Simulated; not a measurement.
# Cd4Te3Se: a relaxation

The task: find the equilibrium cell of Cd4Te3Se.

Computed with an electronic-structure code (DFT PBE, scalar-relativistic, plane waves, PAW, unless a step's input says otherwise).

### 1 The structure to begin with

The structure is trigonal, space group R3m (No. 160). The conventional cell has a = 4.623 Å, b = 4.623 Å, c = 45.125 Å, α = 90.00°, β = 90.00°, γ = 120.00°. Cd (site symmetry 3m) has 1 Se at 2.70 Å and 3 Te at 2.85 Å as nearest neighbours. Cd (site symmetry 3m) has 3 Se at 2.77 Å and 1 Te at 2.87 Å as nearest neighbours. Cd (site symmetry 3m) is surrounded by 4 Te at 2.85 to 2.86 Å. Te (site symmetry 3m) has 4 Cd at 2.85 to 2.87 Å as nearest neighbours. Te (site symmetry 3m) has 4 Cd at 2.85 to 2.86 Å as nearest neighbours. Se (site symmetry 3m) is surrounded by 4 Cd at 2.70 to 2.77 Å.

Coordinates:

```
CELL_PARAMETERS angstrom
2.31136 1.33447 15.04176
-2.31136 1.33447 15.04176
0.00000 -2.66893 15.04176
ATOMIC_POSITIONS crystal
Cd 0.99662 0.99662 0.99662
Cd 0.25353 0.25353 0.25353
Cd 0.50100 0.50100 0.50100
Cd 0.74892 0.74892 0.74892
Te 0.18992 0.18992 0.18992
Te 0.43764 0.43764 0.43764
Te 0.68553 0.68553 0.68553
Se 0.93685 0.93685 0.93685
```

Source of the structure: the Materials Project (structure only).

(A quick probe on a coarse mesh, which set the mesh and smearing, is not shown.)

### 3 The relaxation

File input.yaml:

```yaml
crystal:
  lattice:
    - [2.3113620153, 1.3344654817, 15.0417649634]
    - [-2.3113620153, 1.3344654817, 15.0417649634]
    - [0.0, -2.6689309634, 15.0417649634]
  atoms:
    - { symbol: Cd, position: [0.996619, 0.996619, 0.996619] }
    - { symbol: Cd, position: [0.253525, 0.253525, 0.253525] }
    - { symbol: Cd, position: [0.501004, 0.501004, 0.501004] }
    - { symbol: Cd, position: [0.748916, 0.748916, 0.748916] }
    - { symbol: Te, position: [0.18992, 0.18992, 0.18992] }
    - { symbol: Te, position: [0.437637, 0.437637, 0.437637] }
    - { symbol: Te, position: [0.68553, 0.68553, 0.68553] }
    - { symbol: Se, position: [0.936849, 0.936849, 0.936849] }
basis:
  ecutwfc: 420
kpoints:
  mp_grid: { grid: [12, 12, 12] }
hamiltonian:
  xc: pbe
scf:
  occupations: { method: gaussian, width: 0.02 }
output:
  forces: true
  stress: true
  eigenvalues: true
  write_density: true
  write_potential: true
  elf: true
  volumetric_format: npy
relax:
  adjacent_minimum: "off"
  f_tol: 0.005
  max_steps: 80
  cell: { stress_tol: 0.05 }
```

Launch:

```console
dft run input.yaml --threads 4 --pin off --max-ram 9216MiB --backend cpu --events-out ev --progress --plain --runs-dir out
```

Before running it: what results should come out? Wanted: relaxed cell; volume; formation energy; gap on the mesh.

As calculated:

| quantity | value |
| --- | --- |
| relaxed cell (conventional) | a = 4.608 Å, b = 4.608 Å, c = 45.113 Å, α = 90.00°, β = 90.00°, γ = 120.00° |
| space group (0.01 Å) | R3m (No. 160) |
| volume | 34.56 Å³/atom |
| formation energy (elements from runs with the same settings, not shown) | -0.49 eV/atom |
| gap on the mesh | 0.30 eV |

In words: The relaxed volume is 0.7 % smaller than at the start. These runs have no spin-orbit coupling; with Te it would split and shift bands.

These are semilocal Kohn-Sham gaps, which aren't the measured quantity. Such gaps usually fall short of the measured ones; spin-orbit coupling, left out here, narrows gaps with Te, so the two errors partly cancel.

Wall times with 8 atoms in the input: PBE single point, 21 s; PBE cell relaxation, 12 min. They ran on 4 threads of Arm Neoverse V1. The times give a sense of scale, and aren't a controlled comparison. The hosts were shared, so the times are rough. The program was a development build.
